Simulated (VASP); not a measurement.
Cu3Pd:

```
Pd Cu
1.0
     3.69000    0.00000    0.00000
     0.00000    3.69000    0.00000
     0.00000    0.00000    3.69000
Pd Cu
1 3
Direct
  0.00000 0.00000 0.00000
  0.50000 0.50000 0.00000
  0.50000 0.00000 0.50000
  0.00000 0.50000 0.50000
```

- Program: VASP 6.6.1
- Task: single point
- Functional: PBEsol
- Potentials or basis: VASP PAW PBE potentials, release 64 (Pd, Cu)
- Cutoff: 520 eV
- k mesh: 7 × 7 × 7
- Occupations: fermi-dirac, width 0.05 eV
- Spin: no spin polarisation

On this cell: pressure -4.2 GPa; largest force zero by symmetry; band gap on the k mesh none (metal or under the smearing width).

The same run follows on a disturbed copy (atoms moved at random, drawn with an rms of 0.05 Å):

```
Pd Cu
1.0
     3.69000    0.00000    0.00000
     0.00000    3.69000    0.00000
     0.00000    0.00000    3.69000
Pd Cu
1 3
Direct
  0.99602 0.00805 0.00156
  0.50065 0.50391 0.00011
  0.48824 0.99685 0.49479
  0.99401 0.48020 0.49675
```

Question: What does the disturbed cell give?

Answer: The energy (extrapolated to zero smearing) moves by +9.6 meV/atom; pressure -3.8 GPa; largest force 0.654 eV/Å; band gap on the k mesh none (metal or under the smearing width).

Forces on the atoms (eV/Å):
```
Pd  -0.056 -0.579 -0.216
Cu  -0.135  0.023 -0.075
Cu   0.186 -0.086  0.168
Cu   0.006  0.643  0.123
```

Stress tensor (GPa, compression positive):
```
-3.99 -0.13  0.08
-0.13 -3.80  0.19
 0.08  0.19 -3.50
```

Caveats: the PAW data sets were made with another functional, which shifts forces and pressure a little.

Of two timed runs behind this (PBEsol single point; inputs of 4 atoms), the shorter took 33 s of wall time and the longer 4.6 min, on one MPI rank of Intel Xeon Platinum 8259CL (Skylake/Cascade Lake). Launch command: `mpirun -np 1 vasp_std > vasp.out`. The hosts were shared, so the times are rough.
